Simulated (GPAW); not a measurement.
Crystal: Hf.

```
Hf
1.0
     3.19670    0.00000    0.00000
    -1.59835    2.76842    0.00000
     0.00000    0.00000    5.05780
Hf
2
Direct
  0.66667 0.33333 0.75000
  0.33333 0.66667 0.25000
```

| Quantity | Value |
| --- | --- |
| Program | GPAW 26.7.0 |
| Task | relaxation of cell and atoms |
| Functional | PBEsol |
| Potentials or basis | PAW data sets generated in the run's folder for this functional |
| Cutoff | 600 eV |
| Basis | pw |
| k mesh | 8 × 8 × 5 |
| Occupations | fermi-dirac, width 0.05 eV |
| Spin | no spin polarisation |

At the start: pressure -3.3 GPa; volume 22.38 Å³/atom.

**Question.** How do energy, volume and symmetry change on relaxing?

**Answer.** Over 3 steps the energy falls by 6.5 meV/atom and the volume is 21.72 Å³/atom (-3.0 %); space group P6_3/mmc (No. 194, to 0.05 Å).

The path:
| step | energy change (eV) | largest force (eV/Å) | pressure (GPa) | volume (Å³) |
| --- | --- | --- | --- | --- |
| 1 | 0.0000 | 0.0000 | -3.27 | 44.76 |
| 2 | -0.0073 | 0.0000 | -2.22 | 44.32 |
| 3 | -0.0130 | 0.0000 | 0.05 | 43.44 |

Final structure:
```
Hf
1.0
     3.16594    0.00000    0.00000
    -1.58297    2.74179    0.00000
     0.00000    0.00000    5.00416
Hf
2
Direct
  0.66667 0.33333 0.75000
  0.33333 0.66667 0.25000
```

Caveat: the real-space grid changes only in steps as the cell moves.

Run time: the PBEsol cell relaxation behind this (2 atoms in its input) took 70 s of wall time on one thread of Arm Neoverse V1. The host was shared, so the time is rough.
